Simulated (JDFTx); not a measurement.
AlP:

```
P Al
1.0
     0.00000    2.72550    2.72550
     2.72550    0.00000    2.72550
     2.72550    2.72550    0.00000
P Al
1 1
Cartesian
  4.0882 4.0882 4.0882
  0.0000 0.0000 0.0000
```

| Quantity | Value |
| --- | --- |
| Program | JDFTx 1.7.0 (patched build) |
| Task | single point |
| Functional | PBE |
| Potentials or basis | PseudoDojo-SR-PBE-0.5-standard |
| Cutoff | 599 eV |
| Density cutoff | 2395 eV |
| k mesh | 8 × 8 × 8 |
| Occupations | fermi-dirac, width 0.05 eV |
| Spin | no spin polarisation |

On this cell: pressure 2.7 GPa; largest force zero by symmetry; band gap on the k mesh 1.57 eV, indirect (least direct gap 3.33 eV).

The same run follows on a disturbed copy (atoms moved at random, drawn with an rms of 0.05 Å):

```
CELL_PARAMETERS angstrom
0.00000 2.72550 2.72550
2.72550 0.00000 2.72550
2.72550 2.72550 0.00000
ATOMIC_POSITIONS crystal
P 0.76755 0.74862 0.73092
Al 0.00388 0.99124 0.99849
```

Task: What does the disturbed cell give?

Result: The energy moves by +11.2 meV/atom; pressure 2.8 GPa; largest force 0.704 eV/Å; band gap on the k mesh 1.39 eV, indirect (least direct gap 3.16 eV).

Forces on the atoms (eV/Å):
```
P    0.312  0.163 -0.609
Al  -0.312 -0.163  0.609
```

Stress tensor (GPa, compression positive):
```
 2.86  2.08 -0.52
 2.08  2.90 -1.05
-0.52 -1.05  2.71
```

Caveats: the empty levels aren't tightly converged; forces may be off by hundredths of an eV/Å (some runs).

A k mesh can miss the band edges.

Timing: of two timed runs behind this (PBE single point; inputs of 2 atoms), the shorter took 24 s of wall time and the longer 3.3 min, on one thread of Intel Xeon Platinum 8488C (Sapphire Rapids). Launch command: `jdftx -c 1 -i AlP.in -o AlP.out`. The hosts were shared, so the times are rough.
